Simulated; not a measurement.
Relaxing SrC2

Level of theory: DFT r2SCAN, scalar-relativistic, plane waves, PAW. Run with 500 eV cutoff, 10×10×10 k-mesh, Gaussian smearing of 0.02 eV, no spin polarisation.

What was changed: relaxed at 50 GPa.

Other phases may be more stable at this pressure.

Input:

```yaml
crystal:
  lattice:
    - [-1.8004447021, 1.8004447021, 3.1058474282]
    - [1.8004447021, -1.8004447021, 3.1058474282]
    - [1.8004447021, 1.8004447021, -3.1058474282]
  atoms:
    - { symbol: Sr, position: [0.0, 0.0, 0.0] }
    - { symbol: C, position: [0.402964433, 0.402964433, 0.0] }
    - { symbol: C, position: [0.597035567, 0.597035567, 0.0] }
basis:
  ecutwfc: 500
kpoints:
  mp_grid: { grid: [10, 10, 10] }
hamiltonian:
  xc: r2scan
scf:
  occupations: { method: gaussian, width: 0.02 }
output:
  forces: true
  stress: true
  eigenvalues: true
relax:
  adjacent_minimum: "off"
  f_tol: 0.008
  max_steps: 50
  cell: { stress_tol: 0.08, p_target: 50.0 }
```

F is the free energy. Steps run on the plane waves of an earlier cell, but the last one, and at times one on the way, on a freshly chosen basis, so a repeated geometry can differ a little in energy. The relaxation lowers the enthalpy F + PV at the target pressure, so F itself can rise.

At step 2 F + PV rises: a step can overshoot before the optimiser corrects it.

Steps:

```
step F − F(1) (eV) largest force component (eV/Å) V (Å³/atom) P (GPa)
   1         0.0000                           2.519       13.424    41.97
   2         1.5797                           0.161       11.777    68.74
   3         0.5295                           0.046       12.733    49.50
   4         0.5620                           0.008       12.698    50.02
   5         0.5626                           0.007       12.698    50.02
```

Relaxed structure:

```xyz
3
Lattice="-1.7591 1.7591 3.0777 1.7591 -1.7591 3.0777 1.7591 1.7591 -3.0777" Properties=species:S:1:pos:R:3 pbc="T T T"
Sr    0.0000    0.0000    0.0000
C     0.0000    0.0000    2.4632
C     0.0000    0.0000    3.6923
```

The structure is tetragonal, space group I4/mmm (No. 139). The conventional cell has a = 3.518 Å, b = 3.518 Å, c = 6.155 Å, α = 90.00°, β = 90.00°, γ = 90.00°. Around Sr (site symmetry 4/mmm) lie 10 C at 2.46 to 2.56 Å. C (site symmetry 4mm) is surrounded by 1 C at 1.23 Å.

The run converged. The run took of the order of 30 core-seconds.